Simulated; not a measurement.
Crystal: Cu2Se.

```
Se Cu
1.0
     0.00000    2.90101    2.90101
     2.90101    0.00000    2.90101
     2.90101    2.90101    0.00000
Se Cu
1 2
Direct
  0.00000 0.00000 0.00000
  0.25000 0.25000 0.25000
  0.75000 0.75000 0.75000
```

The cell comes from a database or a generator and needn't be the stable form of this composition.

| Quantity | Value |
| --- | --- |
| Program | unnamed code |
| Task | single point |
| Functional | PBE |
| Potentials or basis | all-electron LAPW, scalar-relativistic |
| Cutoff | 294 eV (chosen from the basis error) |
| Basis error allowed | 0.001 eV/atom |
| k mesh | 8 × 8 × 8 |
| Occupations | fermi-dirac, width 0.05 eV |
| Spin | no spin polarisation |

On this cell: pressure 1.5 GPa; largest force zero by symmetry; band gap on the k mesh none (metal or under the smearing width).

The same run follows on a disturbed copy (atoms moved at random, drawn with an rms of 0.05 Å):

```
CELL_PARAMETERS angstrom
0.00000 2.90101 2.90101
2.90101 0.00000 2.90101
2.90101 2.90101 0.00000
ATOMIC_POSITIONS crystal
Se 0.99785 0.00728 0.99488
Cu 0.26731 0.24320 0.24375
Cu 0.73232 0.76038 0.75376
```

Question: What changes?

Answer: The energy (extrapolated to zero smearing) moves by +2.9 meV/atom; pressure 1.7 GPa; largest force 0.160 eV/Å; band gap on the k mesh none (metal or under the smearing width).

Forces on the atoms (eV/Å):
```
Se  -0.007  0.009  0.010
Cu   0.101 -0.097 -0.078
Cu  -0.094  0.087  0.069
```

Stress tensor (GPa, compression positive):
```
 1.68 -0.76 -1.00
-0.76  1.66  1.06
-1.00  1.06  1.65
```

Caveats: the run has no spin polarisation.

Of two timed runs behind this (PBE single point; inputs of 3 atoms), the shorter took 12 s of wall time and the longer 2.9 min, on 2 threads of Arm Neoverse V1. Launch command: `dft run input.yaml --threads 2 --pin off --max-ram 6144MiB --backend cpu --events-out ev --progress --plain --runs-dir out`. The hosts were shared, so the times are rough. The program was a development build.
